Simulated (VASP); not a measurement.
A run of VASP 6.6.1 is set up as follows.

The input POSCAR:

```
RbCl
1.0
    3.9324570553      0.0000000000      0.0000000000
    0.0000000000      3.9324570553      0.0000000000
    0.0000000000      0.0000000000      3.9324570553
Rb Cl
1 1
Direct
    0.0000000000      0.0000000000      0.0000000000
    0.5000000000      0.5000000000      0.5000000000
```

INCAR.step1

```
PREC = Accurate
ENCUT = 520
ISMEAR = 0
SIGMA = 0.01
LREAL = False
LASPH = True
NELM = 100
NBANDS = 15
GGA = PE
ALGO = Normal
EDIFF = 1E-4
LWAVE = True
LCHARG = False
```

Contents of INCAR.step2:

```
PREC = Accurate
ENCUT = 520
EDIFF = 1E-6
ISMEAR = 0
SIGMA = 0.01
LREAL = False
LASPH = True
NELM = 100
ALGO = Normal
ISIF = 2
LWAVE = False
LCHARG = False
METAGGA = R2SCAN
LMIXTAU = True
NBANDS = 15
ISTART = 1
```

Contents of KPOINTS:

```
Automatic mesh
0
Gamma
  4 4 4
```

Potentials or basis: VASP PAW PBE potentials, release 64 (Rb_sv, Cl).

Run with:

```sh
$ cat potpaw_PBE.64/Rb_sv/POTCAR potpaw_PBE.64/Cl/POTCAR > POTCAR
$ cp INCAR.step1 INCAR
$ mpirun -np 1 vasp_std > vasp.out
$ cp INCAR.step2 INCAR
$ mpirun -np 1 vasp_std > vasp.out
```

What does it give for the pressure?

0.0 GPa.

Predict the band gap on the k mesh.

5.76 eV, indirect (least direct gap 5.86 eV).

Caveat: the PAW data sets were made with another functional, which shifts forces and pressure a little. A k mesh can miss the band edges.

Cost: the r2SCAN single point behind this (2 atoms in its input) took 31 s (wall time) on one MPI rank of Intel Xeon Platinum 8559C (Emerald Rapids). The host was shared with other jobs, which can slow a run.
